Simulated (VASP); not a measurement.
**GaAs in VASP: how settings move the PBE single point**

The PBE single point of the known phase of GaAs with 2 atoms a cell, under +1.0 % strain along x alone is repeated with altered inputs. Which of them can be trusted?

Code: VASP 6.6.1. PAW datasets, plane waves. The values are computed, spin-unpolarised, and not measurements.

### 1 The cell

The cell comes from an earlier relaxation with r2SCAN in another program, then strained, with the atoms relaxed again.

The symmetry is I-4m2 (No. 119, tetragonal); conventional cell a = 4.007 Å, c = 5.724 Å, 22.97 Å³ an atom. Near Ga stand 4 As at 2.46 Å; near As stand 4 Ga at 2.46 Å.

Coordinates:

```cif
data_structure
_symmetry_space_group_name_H-M 'P 1'
_symmetry_Int_Tables_number 1
_cell_length_a 4.0066
_cell_length_b 4.0271
_cell_length_c 4.0271
_cell_angle_alpha 59.664
_cell_angle_beta 60.168
_cell_angle_gamma 60.168
_cell_volume 45.94
loop_
_atom_site_label
_atom_site_type_symbol
_atom_site_fract_x
_atom_site_fract_y
_atom_site_fract_z
_atom_site_occupancy
Ga1 Ga 0.00000 0.00000 0.00000 1
As1 As 0.25000 0.25000 0.25000 1
```

### 2 Reference

File INCAR:

```
ENCUT = 520.000000
SIGMA = 0.020000
EDIFF = 1.00e-07
GGA = PE
PREC = Accurate
IBRION = -1
ISIF = 2
ISMEAR = -1
NBANDS = 16
NELM = 120
NSW = 0
LASPH = .TRUE.
LCHARG = .FALSE.
LWAVE = .FALSE.
LREAL = .FALSE.
```

File KPOINTS:

```
KPOINTS created by Atomic Simulation Environment
0
Gamma
8 8 8
0 0 0
```

File POSCAR:

```
Ga As
 1.0000000000000000
     0.0000000000000000    2.8330831925000002    2.8330831925000002
     2.8619806410000002    0.0000000000000000    2.8330831925000002
     2.8619806410000002    2.8330831925000002    0.0000000000000000
 Ga  As
   1   1
Cartesian
  0.0000000000000000  0.0000000000000000  0.0000000000000000
  1.4309903205000001  1.4165415962500001  1.4165415962500001
```

A file KPOINTS_OPT adds named points for the levels; it doesn't enter the self-consistent loop.

Potentials: the recommended PBE PAW datasets, 18 valence electrons.

Started as:

```console
> mpirun -np 1 vasp_std
```

### 3 Variant 1

File INCAR:

```
ENCUT = 520.000000
EDIFF = 1.00e-07
GGA = PE
PREC = Accurate
IBRION = -1
ISIF = 2
NBANDS = 16
NELM = 120
NSW = 0
LASPH = .TRUE.
LCHARG = .FALSE.
LWAVE = .FALSE.
LREAL = .FALSE.
ISMEAR = 0
SIGMA = 0.1
```

KPOINTS is that of step 2.

POSCAR is that of step 2.

### 4 Variant 2

Changes to INCAR since step 2:

```diff
@@ -9,3 +9,2 @@
 NBANDS = 16
-NELM = 120
 NSW = 0
@@ -15 +14,4 @@
 LREAL = .FALSE.
+ISYM = 0
+MAXMIX = 5
+NELM = 92
```

File KPOINTS:

```
KPOINTS created by Atomic Simulation Environment
0
Gamma
4 4 4
0 0 0
```

POSCAR is that of step 2.

### 5 Variant 3

File INCAR:

```
ENCUT = 520.000000
GGA = PE
PREC = Accurate
IBRION = -1
ISIF = 2
NBANDS = 16
NELM = 120
NSW = 0
LASPH = .TRUE.
LCHARG = .FALSE.
LWAVE = .FALSE.
LREAL = .FALSE.
ISMEAR = -4
SIGMA = 0.005
EDIFF = 1e-06
```

KPOINTS is that of step 2.

POSCAR is that of step 2.

### 6 Variant 4

Changes to INCAR since step 2:

```diff
@@ -9,3 +9,2 @@
 NBANDS = 16
-NELM = 120
 NSW = 0
@@ -15 +14,5 @@
 LREAL = .FALSE.
+NELM = 97
+IMIX = 1
+AMIX = 2.0
+BMIX = 0.0001
```

KPOINTS is that of step 2.

POSCAR is that of step 2.

**Question.** What will these runs give? Wanted: for each run, changed; ending; energy change; pressure; electronic steps; usable.

**Answer**, as computed:

| run | changed | ending | energy change (meV/atom) | pressure (GPa) | gap on the mesh (eV; negative: overlap) | electronic steps | time | usable |
| --- | --- | --- | --- | --- | --- | --- | --- | --- |
| ref. | – | converged | 0 | 2.2 | 0.37 | 14 | 46 s | yes |
| 1 | ISMEAR = 0, SIGMA = 0.1 | converged | 0.0 | 2.2 | 0.37 | 14 | 50 s | yes |
| 2 | ISYM = 0, MAXMIX = 5, NELM = 92, mesh 4×4×4 | converged | 86.4 | 2.5 | 0.36 | 15 | 31 s | no |
| 3 | ISMEAR = -4, SIGMA = 0.005, EDIFF = 1e-06 | converged | 0.0 | 2.2 | 0.37 | 12 | 50 s | yes |
| 4 | IMIX = 1, AMIX = 2, BMIX = 0.0001 | crashed | – | – | – | 12 | 48 s | no |

**Reading.** Of 4 altered inputs, 1 gave no result, 1 ended normally on a faulty or unsound input, 2 gave usable results.

Cost: 5 timed runs behind this (inputs of 2 atoms; 1 unconverged or failed) lasted 31 to 50 s of wall time each (median 48 s), on one MPI rank of Intel Xeon Platinum 8488C. For example: PBE single point, 46 s. The hosts were shared with other jobs.
